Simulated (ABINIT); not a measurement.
Input of an ABINIT 10.8.3 (patched build) run:

The input run.abi:

```
ndtset 3

pp_dirpath "./"
pseudos "S.upf, O.upf, C.upf"

acell 8.4352724155 8.4352724155 8.021833635
rprim
     0.5826297867    -0.8127376770     0.0000000000
     0.5826297867     0.8127376770     0.0000000000
    -0.2193159575     0.0000000000     0.9756538888
ntypat 3
znucl 16 8 6
natom 3
typat 1 2 3
chkprim 0
chksymtnons 0
tolsym 1.0e-6
xred
   0.3116820000   0.3116820000   0.9985050000
   0.7837420000   0.7837420000   0.4364290000
   0.5803870000   0.5803870000   0.2483450000

ecut 42.0

ngkpt 6 6 6
nshiftk 1
shiftk 0.0 0.0 0.0

ixc 7

nband 8
occopt 1

nstep 80
diemac 6.0

prteig 0
prtebands 0
prtwf 0
prtden 0
prtpot 0

kptopt1 1
tolvrs1 1.0e-15
prtwf1 1

iscf2 -3
rfelfd2 2
rfdir2 1 1 1
getwfk2 1
kptopt2 2
nqpt2 1
qpt2 0.0 0.0 0.0
tolwfr2 1.0e-18
prtwf2 1

rfelfd3 3
rfphon3 1
rfatpol3 1 3
rfdir3 1 1 1
getwfk3 1
getddk3 2
kptopt3 2
nqpt3 1
qpt3 0.0 0.0 0.0
tolvrs3 1.0e-8
```

The input mrgddb.in:

```
merged_DDB
CSO
2
runo_DS1_DDB
runo_DS3_DDB
```

File anaddb.abi:

```
ddb_filepath "merged_DDB"
output_file "anaddb.abo"
outdata_prefix "ana"
asr 1
chneut 1
dipdip 1
dieflag 1
enunit 0
nfreq 1
frmin 0.0
frmax 0.0
eivec 1
nph1l 1
qph1l 0.0 0.0 0.0 1.0
nph2l 3
qph2l
  1.0 0.0 0.0 0.0
  0.0 1.0 0.0 0.0
  0.0 0.0 1.0 0.0
```

Potentials or basis: PseudoDojo NC SR LDA v0.4.1 standard.

Command:

```bash
$ mpirun --bind-to none -np 4 abinit run.abi > log 2>&1
$ mrgddb < mrgddb.in > mrgddb.log 2>&1
$ anaddb anaddb.abi > anaddb.log 2>&1
```

**Question.** What does it give for the electronic dielectric tensor (diagonal)?

**Answer.** 2.41, 1.85, 2.31.

**Question.** Estimate the Born charges (mean of the diagonal).

**Answer.** S -0.27; O -0.90; C +1.18 e.

**Question.** Estimate the pressure.

**Answer.** -2.2 GPa.

**Question.** Predict the static dielectric tensor (diagonal).

**Answer.** 2.60, 1.92, 2.45.

**Question.** Predict the highest phonon frequency at Γ, LO-TO splitting left out.

**Answer.** 1955 cm⁻¹.

Born effective charge tensors (e):
atom 1, S
```
-0.49  0.00 -0.53
 0.00  0.05  0.00
-0.50  0.00 -0.38
```
atom 2, O
```
-1.41  0.00 -1.07
 0.00 -0.16  0.00
-1.07  0.00 -1.14
```
atom 3, C
```
1.89 0.00 1.60
0.00 0.11 0.00
1.57 0.00 1.53
```

Caveat: the atoms weren't relaxed first, which shifts response properties.

Time and hardware: the LDA phonon run behind this needed 18 min (wall time) on 4 MPI ranks of Arm Neoverse N1. The host was shared, so the time is rough.
